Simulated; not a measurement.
**PtSe2: the cell at several levels of theory**

How does the equilibrium cell of PtSe2, CdI2 type depend on the functional? It is relaxed with PBE-D3(BJ), r2SCAN+rVV10 and PBE-D4.

The runs shown are made with an electronic-structure code. PAW datasets, plane waves, zero pressure. (Simulation; spin polarisation is off.)

### Step 1. Starting point

This is the cell as the run starts from it, not yet at rest; its lengths are not the crystal's.

It is trigonal, P-3m1 (No. 164); conventional cell a = 3.853 Å, c = 6.101 Å, 26.14 Å³ an atom. Around Pt lie 6 Se at 2.72 Å; around Se lie 3 Pt at 2.72 Å.

As a file:

```cif
data_structure
_symmetry_space_group_name_H-M 'P 1'
_symmetry_Int_Tables_number 1
_cell_length_a 3.8527
_cell_length_b 3.8527
_cell_length_c 6.1010
_cell_angle_alpha 90.000
_cell_angle_beta 90.000
_cell_angle_gamma 120.000
_cell_volume 78.43
loop_
_atom_site_label
_atom_site_type_symbol
_atom_site_fract_x
_atom_site_fract_y
_atom_site_fract_z
_atom_site_occupancy
Pt1 Pt 0.00000 0.00000 0.00000 1
Se1 Se 0.33333 0.66667 0.25660 1
Se2 Se 0.66667 0.33333 0.74340 1
```

### Step 2. Relaxing with PBE-D3(BJ)

Contents of input.yaml:

```yaml
crystal:
  lattice:
    - [3.85274258, 0.0, 0.0]
    - [-1.92637129, 3.3365729485, 0.0]
    - [0.0, 0.0, 6.101031646]
  atoms:
    - { symbol: Pt, position: [0.0, 0.0, 0.0] }
    - { symbol: Se, position: [0.3333333333, 0.6666666667, 0.2565985417] }
    - { symbol: Se, position: [0.6666666667, 0.3333333333, 0.7434014583] }
kpoints:
  mp_grid: { grid: [12, 12, 4] }
hamiltonian:
  xc: pbe
  dispersion: d3bj
scf:
  occupations: { method: fermi_dirac, width: 0.02 }
relax:
  f_tol: 0.005
  cell: {}
```

Run with:

```sh
$ dft run input.yaml --threads 4 --pin off --max-ram 7372MiB --backend cpu --events-out ev --progress --plain --runs-dir out
```

The runs that follow: Relaxation with r2SCAN+rVV10; Relaxing with PBE-D4.

Before running it: what results should come out? Wanted: for each run, a; c; volume; space group; SCF geometries.

As calculated:

| level | a (Å) | c (Å) | volume (Å³/atom) | space group | SCF geometries |
| --- | --- | --- | --- | --- | --- |
| PBE-D3(BJ) | 3.772 | 4.827 | 19.823 | P-3m1 | 9 |
| r2SCAN+rVV10 | 3.729 | 5.277 | 21.179 | P-3m1 | 8 |
| PBE-D4 | 3.772 | 4.828 | 19.831 | P-3m1 | 4 |

**Reading.** The first relaxation changed the volume by -24.2 % from the start. The volume spreads over 6.8 % between the levels. A measured a is 3.727 Å (quoted in “Precise Layer-Dependent Electronic Structure of MBE-Grown PtSe2”, 2021, arxiv:2105.03334); the misses are PBE-D3(BJ) +1.2 %, r2SCAN+rVV10 +0.0 %, PBE-D4 +1.2 %. A measured c is 5.0813 Å (a printed reference work, data compilation); the misses are PBE-D3(BJ) -5.0 %, r2SCAN+rVV10 +3.9 %, PBE-D4 -5.0 %. The calculation is for a static lattice, without the thermal expansion and zero-point motion that a measured cell holds. The meshes differ: PBE-D3(BJ) 12×12×4, r2SCAN+rVV10 12×12×6, PBE-D4 12×12×6.

**Sources of the measured values.**

Angle-resolved photoemission on a single crystal, cleaved in situ and held at 20 K, shows a type-II Dirac point on the Γ–A line. It lies 1.48 eV below the Fermi level at kz = 0.37 c*, where c* = 2π/c, and the cone is strongly tilted along the out-of-plane direction [1].

X-ray photoelectron spectroscopy places the main Pt 4f component, assigned to PtSe₂, at about 72.3 eV in films made by selenising platinum layers 0.5 nm [4] and 5 nm [2] thick. Both spectra also contain smaller contributions from oxides and unreacted metal [2, 4]. A film grown by metal-organic chemical vapour deposition gives 73.3 eV, with C 1s as the charge reference [5]. The two positions differ by 1.0 eV, so the absolute binding energy is less certain than either figure suggests.

Raman spectroscopy at room temperature gives the in-plane Eg mode at about 175 cm⁻¹ and the out-of-plane A1g mode at 205 cm⁻¹ in a bulk crystal [1]. Selenised films give about 176 and 210 cm⁻¹, the Eg mode rising slightly as the film becomes thinner [2]. Rounded positions near 200 and 300 cm⁻¹, given for Eg and A1g in bulk and atomically thin samples [3], conflict with these measurements and should not be used for comparison. Anharmonicity and thermal expansion should put the room-temperature frequencies slightly below those of a static harmonic calculation.

A weaker feature near 230 cm⁻¹ in selenised films is attributed to a longitudinal optical mode by analogy with related layered compounds [2]. In the film from 0.5 nm of platinum it resolves into peaks near 230 and 237 cm⁻¹, assigned jointly to the A2u and Eu longitudinal modes [4].

Low-frequency Raman and coherent phonon spectroscopy follow the layer-breathing modes of films grown by molecular beam epitaxy on ZnO(0001). Through a linear chain model, these yield C33 = 31.8 ± 0.95 GPa and, extrapolated to the bulk, a cross-plane longitudinal sound velocity of 1873 ± 42 m/s [6].

Sources

[1] "Experimental evidence of type-II Dirac fermions in PtSe2" (2017, arXiv:1703.04242)
[2] "High-performance hybrid electronic devices from layered PtSe2 films grown at low temperature" (2016, arXiv:1606.08673)
[3] "Atomically thin noble metal dichalcogenide: a broadband mid-infrared semiconductor" (2018, doi:10.1038/s41467-018-03935-0)
[4] "Raman Characterization of Platinum Diselenide Thin Films" (2015, arXiv:1512.09317)
[5] "Metal-Organic Chemical Vapor Deposition of PtSe2" (2023, arXiv:2301.13709)
[6] "Phonon dynamics and thermal conductivity of PtSe2 thin films: Impact of crystallinity and film thickness on heat dissipation" (2021, arXiv:2111.13395)

From “Precise Layer-Dependent Electronic Structure of MBE-Grown PtSe2”, 2021, arxiv:2105.03334, for a bulk crystal of PtSe2: lattice constant a 3.727 Å.

A printed reference work, data compilation reports, for a bulk crystal of PtSe2: lattice constant c 5.0813 Å.

Wall-clock times with 3 atoms in the input: PBE-D4 relaxation, 9.2 s; PBE-D3(BJ) relaxation, 19 s; r2SCAN+rVV10 relaxation, 45 s. They ran on 4 threads of Arm Neoverse V1. The times give a sense of scale, and aren't a controlled comparison. The hosts were shared, and the program was a development build.
